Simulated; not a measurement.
Here is a calculation.

Contents of input.yaml:

```yaml
crystal:
  lattice:
    - [0.0, 3.245, 3.245]
    - [3.245, 0.0, 3.245]
    - [3.245, 3.245, 0.0]
  atoms:
    - { symbol: La, position: [0.0, 0.0, 0.0] }
    - { symbol: Sb, position: [0.5, 0.5, 0.5] }
kpoints:
  mp_grid: { grid: [5, 5, 5] }
scf:
  occupations: { method: fermi_dirac, width: 0.04 }
hamiltonian:
  xc: pbe
  pseudopotentials: { kind: all_electron, lapw: { basis_error: 0.003 } }
output:
  forces: true
  stress: true
  eigenvalues: true
```

Potentials or basis: all-electron LAPW, scalar-relativistic.

Run with:

```bash
$ dft run input.yaml --threads 2 --pin off --max-ram 6144MiB --backend cpu --events-out ev --progress --plain --runs-dir out
```

Problem. What does it give for the pressure?

Solution. 1.6 GPa.

Problem. Estimate the band gap on the k mesh.

Solution. None (metal or under the smearing width).

 The run has no spin-orbit coupling, so splittings on La, Sb are missing.

Time and hardware: the PBE single point behind this (2 atoms in its input) needed 2.2 s of wall time on 2 threads of Arm Neoverse V1, with a peak memory of 0.24 GiB. The host was shared with other jobs. The program was a development build.
